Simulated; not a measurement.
## VO2 under changes of volume

One of the cells (10.281 Å³/atom); the others are scaled copies at fixed shape and fractional positions:

```
V O
1.0
     5.43648    0.00000    0.00000
     0.00000    4.50496    0.00000
    -2.03680    0.00000    5.03763
V O
4 8
Direct
  0.24917 0.00422 0.24518
  0.75083 0.50422 0.25482
  0.75083 0.99578 0.75482
  0.24917 0.49578 0.74518
  0.40081 0.29863 0.10095
  0.59919 0.79863 0.39905
  0.59919 0.70137 0.89905
  0.40081 0.20137 0.60095
  0.10015 0.79831 0.90094
  0.89985 0.29831 0.59906
  0.89985 0.20169 0.09906
  0.10015 0.70169 0.40094
```

The cell is a database's computed one.

* Program: an electronic-structure code
* Functional: LDA
* Potentials or basis: built-in PAW
* Cutoff: 420 eV (not typed: the program's choice for these potentials)
* k mesh: 5 × 6 × 5
* Occupations: fermi-dirac, width 0.05 eV
* Spin: collinear spin, ferromagnetic start
* Starting moments: [2.0, 2.0, 2.0, 2.0, 0.0, 0.0, 0.0, 0.0, 0.0, 0.0, 0.0, 0.0] μB

| volume (Å³/atom) | energy over the lowest point (meV/atom) | pressure (GPa) | largest force (eV/Å) |
| --- | --- | --- | --- |
| 9.665 | 0.00 | -9.1 | 0.431 |
| 9.870 | 15.08 | -14.1 | 0.403 |
| 10.076 | 36.07 | -18.4 | 0.377 |
| 10.281 | 62.40 | -22.3 | 0.352 |
| 10.487 | ? | ? | ? |
| 10.693 | 128.52 | -28.8 | 0.390 |
| 10.898 | 167.28 | -31.4 | 0.419 |

Problem. What does the run at 10.487 Å³/atom give?

Solution. Energy over the lowest point 93.35 meV/atom; pressure -25.7 GPa; largest force 0.359 eV/Å.

Worked out: A Birch-Murnaghan fit of order 3 (a polynomial in V^(-2/3)) to the other rows has no minimum within the range. It gives 93.36 meV/atom at 10.487 Å³/atom, against the run's 93.35, and -dE/dV = -25.8 GPa, against -25.7.

Energies are extrapolated to zero smearing.

Caveats: the PAW data sets come from PBE, with cores solved anew for the run's functional, which leaves a small shift of forces and pressure.

Timing: 6 timed runs behind this (LDA single point; inputs of 12 atoms) took 22 to 30 s of wall time each (median 25 s), on 2 threads of Intel Xeon Platinum 8488C (Sapphire Rapids). Launch command: `dft run input.yaml --threads 2 --pin off --max-ram 5120MiB --backend cpu --events-out ev --progress --plain --runs-dir out`. The hosts were shared, and the program was a development build.
